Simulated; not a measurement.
**CuO (Tenorite) under changes of volume**

One of the cells (10.163 Å³/atom); the others are scaled copies at fixed shape and fractional positions:

```xyz
4
Lattice="2.3447 -1.7134 0.0000 2.3447 1.7134 0.0000 -0.8606 0.0000 5.0594" Properties=species:S:1:pos:R:3 pbc="T T T"
Cu    0.7420   -0.8457    2.5297
Cu    1.1723    0.8457    0.0000
O     1.6421    0.2841    3.8133
O     2.0724   -0.2841    1.2836
```

```yaml
Program: an electronic-structure code
Functional: LDA
Potentials_or_basis: built-in PAW
Cutoff: "420 eV (not typed: the program's choice for these potentials)"
k_mesh: 10 × 10 × 5
Occupations: fermi-dirac, width 0.05 eV
Spin: no spin polarisation
```

```tsv
volume (Å³/atom)	energy over the lowest point (meV/atom)	pressure (GPa)	largest force (eV/Å)
9.553	0.00	2.0	0.858
9.756	0.23	-2.3	0.806
9.959	?	?	?
10.163	15.73	-9.6	0.790
10.366	29.86	-12.6	0.792
10.569	47.62	-15.3	0.799
10.772	68.55	-17.7	0.809
```

Question: What does the run at 9.959 Å³/atom give?

Answer: Energy over the lowest point 5.70 meV/atom; pressure -6.1 GPa; largest force 0.794 eV/Å.

Worked out: A Birch-Murnaghan fit of order 3 (a polynomial in V^(-2/3)) to the other rows has its minimum at 9.65 Å³/atom with B0 = V·E''(V) = 208 GPa and B' = 4.7 at fixed shape and positions, which overstates the stiffness. It gives 5.65 meV/atom at 9.959 Å³/atom, against the run's 5.70, and -dE/dV = -6.2 GPa, against -6.1.

Energies are extrapolated to zero smearing.

Caveats: the run has no spin polarisation; the PAW data sets come from PBE, with cores solved anew for the run's functional, which leaves a small shift of forces and pressure.

Run times: 7 timed runs behind this (LDA single point; inputs of 4 atoms) took 12 to 14 s of wall time each (median 13 s), on 2 threads of Intel Xeon at 2.5 GHz (Skylake/Cascade Lake). Launch command: `dft run input.yaml --threads 2 --pin off --max-ram 5632MiB --backend cpu --events-out ev --progress --plain --runs-dir out`. The hosts were shared, so the times are rough. The program was a development build.
